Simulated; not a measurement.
Crystal: Pd.

```
Pd
1.0
     2.76256    0.00000    0.00000
    -1.38128    2.39245    0.00000
     0.00000    0.00000    9.11839
Pd
4
Direct
  0.66667 0.33333 0.75000
  0.00000 0.00000 0.50000
  0.33333 0.66667 0.25000
  0.00000 0.00000 0.00000
```

This isn't the form of Pd at room conditions, which is fcc.

Base run:

| Item | Value |
| --- | --- |
| Program | unnamed code |
| Functional | PBEsol |
| Potentials or basis | all-electron LAPW, scalar-relativistic |
| Cutoff | 245 eV |
| Density cutoff | 982 eV |
| Basis error allowed | 0.002 eV/atom |
| k mesh | 11 × 11 × 3 |
| Occupations | fermi-dirac, width 0.05 eV |
| Spin | no spin polarisation |

Its results: pressure -6.0 GPa.

Problem. After a change of settings the same cell gave: pressure -11.6 GPa. Which change was it?
A. functional from PBEsol to r2SCAN
B. functional from PBEsol to LDA
C. basis error allowed from 0.002 eV/atom to 0.001 eV/atom

Solution. B.

LDA binds more tightly than PBEsol, so the same cell stands under less pressure.

Not every run made on this cell is shown here.

Wall-clock times with 4 atoms in the input: PBEsol single point, 25 s; PBEsol band structure, 37 s; LDA band structure, 38 s; r2SCAN band structure, 40 s. They ran on 2 threads of AMD EPYC 7R43 (Zen 3) or Arm Neoverse V2. Each time covers all that its run computed. The hosts were shared, so the times are rough. The program was a development build.
